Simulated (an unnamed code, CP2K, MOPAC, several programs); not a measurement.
Energy against volume for an 8-atom cell of KH₂N started from a crystallographic database with hydrogen sites as listed, at fixed shape and fractional coordinates, computed by several methods (PBE and r2SCAN, where shown, with plane waves in the unnamed code); the cell shown is that of r2SCAN. With free coordinates or axes held, a curve is too stiff, and on another method's shape its minimum isn't the method's own volume. It is monoclinic, P2_1/m (No. 11); conventional cell a = 4.551 Å, b = 3.752 Å, c = 6.173 Å, β = 95.8°, 13.11 Å³ an atom. K has 6 H at 2.74–2.89 Å and 5 N at 2.79–3.03 Å; H has 1 N at 1.02 Å and 3 K at 2.74–2.89 Å; N has 2 H at 1.02 Å and 5 K at 2.79–3.03 Å. Calculated for a static, non-magnetic cell. Energies count from each curve's lowest point; fits are third-order Birch-Murnaghan.

```
CELL_PARAMETERS angstrom
4.55149 0.00000 0.00023
0.00000 3.75238 0.00000
-0.62385 0.00000 6.14180
ATOMIC_POSITIONS crystal
K 0.22113 0.25000 0.30900
K 0.77887 0.75000 0.69100
H 0.30529 0.04039 0.86951
H 0.69471 0.54039 0.13049
H 0.69471 0.95961 0.13049
H 0.30529 0.45961 0.86951
N 0.27569 0.25000 0.76341
N 0.72431 0.75000 0.23659
```

r2SCAN, on the shape of its own relaxed cell:
```csv
V (Å³/atom),E (meV/atom)
12.325,7.94
12.719,1.88
13.112,0.00
13.505,1.75
13.899,6.64
```
V₀ = 13.11 Å³ an atom and B₀ = 49 GPa.

light PBE (260 eV, its own mesh), on the shape of the cell shown:
```csv
V (Å³/atom),E (meV/atom)
12.063,26.29
12.588,11.78
13.112,7.10
13.636,0.00
14.161,4.76
14.685,7.68
```
The points scatter about a smooth fit, as a low cutoff and a light mesh can make them, so no fit is quoted.

PBE/SZV (CP2K), on the shape of the cell shown:
```
V (Å³/atom)  E (meV/atom)
     11.539        138.09
     12.325         71.81
     13.112         30.29
     13.899          7.89
     14.685          0.00
```
The lowest point is an end point, so the minimum isn't bracketed.

PBE, on the shape of its own relaxed cell:

| V (Å³/atom) | E (meV/atom) |
| --- | --- |
| 13.200 | 7.44 |
| 13.622 | 1.78 |
| 14.043 | 0.00 |
| 14.464 | 1.60 |
| 14.886 | 6.14 |

V₀ = 14.04 Å³ an atom and B₀ = 43 GPa.

PM7 (MOPAC), on the shape of the cell shown, as a cluster of 96 atoms at the zone centre:
```tsv
V (Å³/atom)	E (meV/atom)
11.539	315.38
12.325	179.26
13.112	84.05
13.899	28.97
14.685	0.00
```
The lowest point is an end point, so the minimum isn't bracketed.

Wall time of the runs, where recorded: PBE single point in the unnamed code (11 runs, 8 atoms), 0.58 to 2.8 s each on 2 threads; r2SCAN single point in the unnamed code (5 runs, 8 atoms), 9.6 to 10 s each on 2 threads. They ran on Arm Neoverse V1. The hosts were shared, and the unnamed code was a development build.
